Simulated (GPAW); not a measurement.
Crystal: AlAu.

```
Au Al
1.0
     3.22394    0.00000    0.00000
     0.00000    3.22394    0.00000
     0.00000    0.00000    3.22394
Au Al
1 1
Direct
  0.50000 0.50000 0.50000
  0.00000 0.00000 0.00000
```

The cell comes from a database or a generator and needn't be the stable form of this composition.

```yaml
Program: GPAW 26.7.0
Task: relaxation of cell and atoms
Functional: PBEsol
Potentials_or_basis: PAW data sets generated in the run's folder for this functional
Cutoff: 600 eV
Basis: pw
k_mesh: 8 × 8 × 8
Occupations: fermi-dirac, width 0.05 eV
Spin: no spin polarisation
```

At the start: pressure -4.5 GPa; volume 16.75 Å³/atom.

Task: How do energy, volume and symmetry change on relaxing?

Result: Over 4 steps the energy falls by 9.3 meV/atom and the volume is 16.11 Å³/atom (-3.9 %); space group Pm-3m (No. 221, to 0.05 Å).

Step by step:
| step | energy change (eV) | largest force (eV/Å) | pressure (GPa) | volume (Å³) |
| --- | --- | --- | --- | --- |
| 1 | 0.0000 | 0.0000 | -4.54 | 33.51 |
| 2 | -0.0085 | 0.0000 | -3.46 | 33.17 |
| 3 | -0.0186 | 0.0000 | 0.25 | 32.15 |
| 4 | -0.0187 | 0.0000 | -0.01 | 32.21 |

Final structure:
```
CELL_PARAMETERS angstrom
3.18185 0.00000 0.00000
0.00000 3.18185 0.00000
0.00000 0.00000 3.18185
ATOMIC_POSITIONS crystal
Au 0.50000 0.50000 0.50000
Al 0.00000 0.00000 0.00000
```

Caveat: with this Au data set, volumes or pressures lay over 1.5 % or 2 GPa off other programs in two to four cells of ten; the real-space grid changes only in steps as the cell moves.

Timing: the PBEsol cell relaxation behind this (2 atoms in its input) needed 46 s of wall time on one thread of Arm Neoverse V1. The host was shared with other jobs.
